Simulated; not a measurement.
A 2-atom cell of BN (F-43m) from a materials database, relaxed with r2SCAN: it is cubic, F-43m (No. 216); conventional cell a = 3.610 Å, 5.88 Å³ an atom. B has 4 N at 1.56 Å; N has 4 B at 1.56 Å. One-shot G0W0@PBE in a plane-wave code on an 8×8×8 mesh (contour deformation, no spin-orbit coupling), from a PBE gap of 4.476 eV over the mesh points (the G0W0 gap is indirect on the mesh); the number N of bands summed and the screening cutoff rise together. (Simulation; spin polarisation is off.)

```
 N  cutoff (eV)  1000/N  G0W0 gap (eV)
39          120  25.641          5.909
91          220  10.989          6.140
```

Question: Lay a straight line in 1000/N through these rows.

Answer: The slope is -0.0158 eV per unit of 1000/N and the intercept 6.313 eV.

Question: Predict the gap at N = 164 (300 eV).

Answer: 6.313 + (-0.0158) × 6.098 = 6.217 eV; the run gives 6.212 eV, -0.005 eV from the line.

Question: With that run's result added, what limit do the last two rows suggest?

Answer: Their slope is (6.212 − 6.140)/(6.098 − 10.989) = -0.0147, which meets 1/N = 0 at 6.30 eV, against 6.313 eV from the first line. The two lines nearly agree; the k mesh isn't extrapolated.

Cost: 3 timed runs behind this (inputs of 2 atoms) took 6.8 to 8.5 s of wall time each, on one NVIDIA H100 GPU, with 4 threads of AMD EPYC 7R13 (Zen 3). The hosts were shared with other jobs. The program was a development build.
